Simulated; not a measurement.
Input for the program (plane-wave DFT, PAW):

```yaml
crystal:
  lattice:
    - [4.9367534924, 0.0, 0.0]
    - [0.0, 4.9367534924, 0.0]
    - [0.0, 0.0, 4.9367534924]
  atoms:
    - { symbol: Ca, position: [0.0, 0.0, 0.0] }
    - { symbol: Tl, position: [0.0, 0.5, 0.5] }
    - { symbol: Tl, position: [0.5, 0.0, 0.5] }
    - { symbol: Tl, position: [0.5, 0.5, 0.0] }
basis:
  ecutwfc: 420
kpoints:
  mp_grid: { grid: [10, 10, 10] }
hamiltonian:
  xc: pbe
scf:
  occupations: { method: gaussian, width: 0.1 }
output:
  forces: true
  stress: true
  eigenvalues: true
```

Command:
```bash
dft run input.yaml --threads 1 --pin off --max-ram 2560MiB --backend cpu --events-out ev --progress --plain --runs-dir out
```

Theory: DFT PBE, scalar-relativistic, plane waves, PAW.

Abridged output:

```
Pseudopotentials: kind: paw
Pseudopotential: Ca, paw, valence charge 10, recommended cutoff 420 eV (normal)
Pseudopotential: Tl, paw, valence charge 13, recommended cutoff 420 eV (normal)
Functional definition: PBE
Crystal: 4 atoms, lattice volume = 120.316 Å³
Basis set: ecut = 420 eV, 2373 PW (Γ), exchange–correlation on 72×72×72 points (8 copies of the dense FFT grid, shifted against one another)
Bands: 30, of which v1, the nominal top of the filled ones, is band 25 counted from 1 (24 counted from 0)
Symmetry: 48 space group operations
Space group: Pm-3m (ITA 221), of the structure as read, at distance tolerance 4.9e-5 Å
k-points: 56 of 1000
Initial density: superposition of atomic densities (neutral atoms: chi_scale 0, normalization atom), corrected by the library's trained network
Initial wavefunctions: pseudopotential atomic-orbital guess
Functional: x = pbe(κ = 0.804, μ = 0.21951497), c = pbe(β = 0.06672455)
SCF iter   1: F=—  HF=-36150.255889 eV  |F-HF|=—  |Δ(HF+E_count)|=         —  Δρ=1.24e-3  dr2=5.00e-3  ethr=1.77e-3  ⟨swp⟩=7.8  Hψ=7763  notcnv=0
SCF iter   2: F=—  HF=-36150.257144 eV  |F-HF|=—  |Δ(HF+E_count)|=   1.26e-3  Δρ=6.78e-4  dr2=1.11e-3  ethr=1.02e-5  ⟨swp⟩=2.8  Hψ=3507  notcnv=0
SCF iter   3: F=—  HF=-36150.257030 eV  |F-HF|=—  |Δ(HF+E_count)|=   1.14e-4  Δρ=2.66e-4  dr2=2.23e-4  ethr=2.27e-6  ⟨swp⟩=2.0  Hψ=1792  notcnv=0
SCF iter   4: F=—  HF=-36150.256995 eV  |F-HF|=—  |Δ(HF+E_count)|=   3.51e-5  Δρ=8.24e-5  dr2=1.56e-5  ethr=4.55e-7  ⟨swp⟩=2.0  Hψ=1871  notcnv=0
SCF iter   5: F=—  HF=-36150.257011 eV  |F-HF|=—  |Δ(HF+E_count)|=   1.65e-5  Δρ=3.16e-5  dr2=3.91e-6  ethr=3.19e-8  ⟨swp⟩=2.0  Hψ=2786  notcnv=0
SCF iter   6: F=—  HF=-36150.257011 eV  |F-HF|=—  |Δ(HF+E_count)|=   4.48e-7  Δρ=1.02e-5  dr2=3.45e-7  ethr=7.98e-9  ⟨swp⟩=2.0  Hψ=1957  notcnv=0
SCF iter   7: F=-36150.257011 eV  HF=-36150.257011 eV  |F-HF|=2.47e-10  |Δ(HF+E_count)|=   6.59e-8  Δρ=2.11e-6  dr2=7.28e-9  ethr=2.04e-10  ⟨swp⟩=7.3  Hψ=7546  notcnv=0
SCF 1 converged in 7 iterations: F = -36150.257011 eV  dr2 = 7.28e-9
SCF converged after 7 iterations
Free energy (F): -36150.257011 eV
Harris-Foulkes:  -36150.257011 eV  (|F-HF|=2.47e-10)
Internal energy: -36150.243512 eV  (E = F + TS)
E sigma→0 (E₀):  -36150.250261 eV
Entropy (-TS):   -0.013498 eV (-3.375 meV/atom)
Fermi energy:    9.221016 eV
--- Per-component energies (eV) ---
  E_band       = -152.847344
  E_kinetic    = 1278.518538
  E_local      = -3488.969304  (includes V_loc(G=0)·N_el)
  E_nonlocal   = 1013.921928
  E_hartree    = 1262.921325
  E_xc         = -828.019066
  E_vxc        = -596.145404  (∫ρ·V_xc dr)
  E_paw        = -31352.776770  (= ΣΔE_a)
  E_vpaw       = -886.015162  (= ΣTr[D̂ρ^β])
  E_aug_tail   = 0.000095  (compensation charges beyond the density's cutoff)
  E_ewald      = -4035.840259
  E_smearing   = -0.013498  (= −TS)
--- Forces (eV/Å), atoms counted from 1 ---
  atom   1  Ca     0.00000000     0.00000000     0.00000000
  atom   2  Tl     0.00000000     0.00000000     0.00000000
  atom   3  Tl     0.00000000     0.00000000     0.00000000
  atom   4  Tl     0.00000000     0.00000000     0.00000000
--- Stress (GPa, compression-positive) ---
       -0.818461       0.000000       0.000000
        0.000000      -0.818461       0.000000
        0.000000       0.000000      -0.818461
  P = ⅓ Tr σ = -0.8185 GPa (-8.185 kbar)
--- Band table (eV; the first three rows and the last of 56) ---
  k-point 0: bands = ["-32.6022", "-13.6058", "-13.6058", "-13.6058", "-2.5225", "-2.5225", "-2.5225", "-2.5169", "-2.3572", "-2.3572", "-2.1515", "-2.1515", "-2.1515", "-2.0003", "-2.0003", "-1.8775", "-1.8022", "-1.8022", "-1.8022", "0.1307", "5.2326", "5.2326", "8.0863", "8.0863", "8.0863", "12.0684", "12.0830", "12.0830", "12.0830", "12.1482"]
  k-point 1: bands = ["-32.6022", "-13.6066", "-13.6058", "-13.6058", "-2.5189", "-2.5082", "-2.5082", "-2.5049", "-2.3535", "-2.3456", "-2.1552", "-2.1511", "-2.1511", "-2.0095", "-2.0000", "-1.8862", "-1.8218", "-1.8218", "-1.8022", "0.1945", "4.9009", "5.2580", "8.1415", "8.1415", "8.3591", "11.5534", "11.8464", "11.8464", "12.0825", "12.1546"]
  k-point 2: bands = ["-32.6022", "-13.6088", "-13.6059", "-13.6059", "-2.5091", "-2.4709", "-2.4665", "-2.4665", "-2.3435", "-2.3125", "-2.1652", "-2.1502", "-2.1502", "-2.0365", "-1.9995", "-1.9113", "-1.8772", "-1.8772", "-1.8022", "0.3848", "4.1830", "5.3287", "8.2953", "8.2953", "8.9064", "10.7478", "11.4581", "11.4581", "12.0809", "12.1991"]
  k-point 55: bands = ["-32.6018", "-13.6111", "-13.6111", "-13.6111", "-2.4308", "-2.4050", "-2.4050", "-2.4050", "-2.3162", "-2.3162", "-2.3162", "-2.0915", "-2.0915", "-2.0886", "-2.0886", "-2.0886", "-1.8599", "-1.8599", "-1.8599", "3.6009", "3.6009", "3.6009", "6.5252", "7.2400", "7.2400", "7.2400", "11.2039", "12.5270", "12.5270", "12.9191"]
```

Self-consistency was reached.

The run took 11 s on 1 thread of Arm Neoverse V1 (shared host), peak memory 0.43 GiB.

Spin–orbit coupling is left out, which can shift energies with elements as heavy as these.